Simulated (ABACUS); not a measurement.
KIO3 under changes of volume

One of the cells (18.387 Å³/atom); the others are scaled copies at fixed shape and fractional positions:

```
I K O
1.0
     3.16980    1.83008    2.64140
    -3.16980    1.83008    2.64140
     0.00000   -3.66017    2.64140
I K O
1 1 3
Direct
  0.50000 0.50000 0.50000
  0.00930 0.00930 0.00930
  0.10720 0.54420 0.54420
  0.54420 0.54420 0.10720
  0.54420 0.10720 0.54420
```

```yaml
Program: ABACUS 3.10.1
Functional: PBE
Potentials_or_basis: PseudoDojo NC SR 0.4.1 PBE standard
Cutoff: 1143 eV
Density_cutoff: 4572 eV
Basis: plane waves
k_mesh: 6 × 6 × 6
Occupations: fermi-dirac, width 0.05 eV
Spin: no spin polarisation
```

| volume (Å³/atom) | energy over the lowest point (meV/atom) | pressure (GPa) | gap on the mesh (eV) | largest force (eV/Å) |
| --- | --- | --- | --- | --- |
| 17.284 | ? | ? | ? | ? |
| 17.652 | 79.88 | 12.6 | 3.00 | 5.052 |
| 18.020 | 53.85 | 10.0 | 2.98 | 4.242 |
| 18.387 | 33.38 | 7.7 | 2.96 | 3.493 |
| 18.755 | 17.92 | 5.7 | 2.94 | 2.797 |
| 19.123 | 6.94 | 3.8 | 2.92 | 2.153 |
| 19.491 | 0.00 | 2.2 | 2.90 | 1.556 |

What does the run at 17.284 Å³/atom give?

Energy over the lowest point 112.11 meV/atom; pressure 15.4 GPa; gap on the mesh 3.02 eV; largest force 5.925 eV/Å.

Worked out: A Birch-Murnaghan fit of order 3 (a polynomial in V^(-2/3)) to the other rows has its minimum at 20.04 Å³/atom, just outside them, with B0 = V·E''(V) = 74 GPa and B' = 4.7 at fixed shape and positions, which overstates the stiffness. It gives 112.15 meV/atom at 17.284 Å³/atom, against the run's 112.11, and -dE/dV = 15.5 GPa, against 15.4. A straight line through the other rows of the gap, of slope -1.01 eV per unit of ln V (its deformation potential), extrapolates to 3.02 eV, against the run's 3.02.

Energies are extrapolated to zero smearing.

Caveats: spin-orbit coupling is left out, which moves the levels of the heavy elements; forces of over 1 eV/Å show positions far from the minimum, so gaps and moduli don't describe the material at rest.

A mesh can miss the band edges.

Run times: 7 timed runs behind this (PBE equation of state; inputs of 5 atoms) took 27 to 39 s of wall time each (median 30 s), on 4 MPI ranks of Intel Xeon Platinum 8259CL (Skylake/Cascade Lake). Launch command: `OMP_NUM_THREADS=1 mpirun -np 4 abacus > log`. The hosts were shared, so the times are rough.
